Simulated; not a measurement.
What does this script print? It uses an electronic-structure code through its Python package.

The script, `srb6.py`:
```python
# -*- coding: utf-8 -*-
"""Bands of SrB6 along a path through the zone."""

import warnings

import dft as az
import numpy as np


def main():
    warnings.simplefilter("ignore", az.DeckWarning)

    srb6 = (
        az.Lattice.of((4.19, 0.0, 0.0), (0.0, 4.19, 0.0), (0.0, 0.0, 4.19))
        .atom("Sr", (0.0, 0.0, 0.0))
        .atom("B", (0.5, 0.5, 0.207))
        .atom("B", (0.5, 0.5, 0.793))
        .atom("B", (0.207, 0.5, 0.5))
        .atom("B", (0.793, 0.5, 0.5))
        .atom("B", (0.5, 0.207, 0.5))
        .atom("B", (0.5, 0.793, 0.5))
    )

    # high-symmetry points in fractions of the reciprocal vectors
    path = [
        ("G", (0.0, 0.0, 0.0)),
        ("X", (0.0, 0.5, 0.0)),
        ("M", (0.5, 0.5, 0.0)),
        ("G", (0.0, 0.0, 0.0)),
        ("R", (0.5, 0.5, 0.5)),
        ("X", (0.0, 0.5, 0.0)),
    ]
    job = (
        srb6.calculation()
        .functional("pbe")
        .pseudopotentials("paw")  # how the cores are treated
        .basis(550)  # cutoff of the orbital basis
        .kpoints(6)  # symmetry reduces this mesh to its irreducible points
        .occupations("fermi_dirac", width=0.15)
        .scf(tolerance=1e-07)
        .band_structure([point for _, point in path], intervals=8)  # levels along the path at the converged density
        .scf(extra_bands=10)
        .density_of_states(energy_step=0.2, nscf_kmesh_spacing=0.2)
        .band_table()
    )
    out = job.run(threads=1, backend="cpu")
    rep = out.report

    energy = rep["free_energy_ev"]
    print("SrB6: {:.6f} eV = {:.6f} Ry = {:.6f} Ha".format(energy, energy / 13.605693, energy / 27.211386))
    print("Fermi level {:.4f} eV, {} k-points, {} symmetry operations".format(rep["fermi_energy_ev"], rep["n_kpoints"], rep["n_symmetry_ops"]))

    dos = out.density_of_states()
    energy = np.asarray(dos.energies_ev) - dos.fermi_ev
    top = min(levels[-1] for levels in rep["eigenvalues_ev"]) - dos.fermi_ev  # the computed bands end here
    total = np.asarray(dos.spin_summed_g_bin_mean_per_ev)
    print("E - E_F (eV)   states/eV")
    for e in np.arange(-10, min(6, top), 1.0):
        print(f"{e:8.1f} {np.interp(e, energy, total):12.3f}")

    edges = rep.get("band_edges_ev")
    if edges:
        print(f"band edges on the mesh: {edges[0]:.3f} and {edges[1]:.3f} eV, gap {edges[1] - edges[0]:.3f} eV")
    else:
        print("no band edges reported (a metal, or a gap too narrow for this smearing); Fermi level", round(rep["fermi_energy_ev"], 3), "eV")

    bands = out.band_structure()
    fermi = bands.fermi_energy_ev
    for spin, channel in enumerate(bands.channels):
        print("channel", spin, "- computed levels within 8 eV of the Fermi level")
        for i, (label, _) in enumerate(path):
            levels = channel.eigenvalues_ev[i * 8] - fermi
            print(f"  {label:3s}", " ".join(f"{e:7.3f}" for e in levels if abs(e) < 8))


if __name__ == "__main__":
    main()
```

```console
$ python srb6.py
SrB6: -4482.844398 eV = -329.482989 Ry = -164.741495 Ha
Fermi level 8.9383 eV, 20 k-points, 48 symmetry operations
E - E_F (eV)   states/eV
   -10.0        0.000
    -9.0        0.678
    -8.0        1.961
    -7.0        2.055
    -6.0        0.422
    -5.0        1.109
    -4.0        2.463
    -3.0        2.795
    -2.0        3.432
    -1.0        1.170
     0.0        0.006
     1.0        0.330
     2.0        0.808
     3.0        1.242
     4.0        1.388
     5.0        2.780
no band edges reported (a metal, or a gap too narrow for this smearing); Fermi level 8.938 eV
channel 0 - computed levels within 8 eV of the Fermi level
  G    -6.669  -6.492  -6.492  -6.492  -5.110  -5.110  -0.533  -0.533  -0.533   2.887   2.887   2.887   4.098   4.098   6.442   6.442   6.442   6.844   7.822
  X    -6.294  -6.294  -5.699  -4.689  -2.221  -2.221  -1.650  -0.197  -0.018   3.586   3.586   4.471   5.061   6.606   6.696
  M    -5.568  -5.502  -4.687  -2.749  -2.749  -1.372  -1.372   3.402   3.402   5.151   5.231   5.799   7.209   7.209
  G    -6.669  -6.492  -6.492  -6.492  -5.110  -5.110  -0.533  -0.533  -0.533   2.887   2.887   2.887   4.098   4.098   6.442   6.442   6.442   6.844   7.822
  R    -3.804  -3.804  -3.804  -1.052  -1.052  -1.052   4.906   5.474   6.715   6.715   6.715   6.835   6.835
  X    -6.294  -6.294  -5.699  -4.689  -2.221  -2.221  -1.650  -0.197  -0.018   3.586   3.586   4.471   5.061   6.606   6.696
```

Total energies depend on the potentials; only differences at equal settings carry meaning. A total without «per atom» is that of the cell as typed. Semilocal gaps usually lie well under measured ones. The zero of the levels is a convention of the potentials, so an absolute Fermi energy is no work function. Of the deposited cell: the entry's cell lengths or inner coordinates differ somewhat from later room-temperature determinations. The crystal has a gap of about 0.18 eV on the mesh; bins of finite width blur the band edges. The structure is a deposited one; some such entries were measured under pressure or heat, so a shift against it needn't be the functional's error alone. Levels are Kohn-Sham eigenvalues on this mesh, without spin-orbit coupling. The computed bands are complete only to about 7.7 eV above the Fermi level; beyond that the density of states is undercounted. Wall time of the script: 8.1 s on 1 thread of Intel(R) Xeon(R) Platinum 8375C CPU @ 2.90GHz (Ice Lake), on a shared host, peak memory 0.43 GiB.

(A comment or docstring line of the script was reworded after the run, the code is as it ran; lines on the test bed's own set-up are left out of the output.)
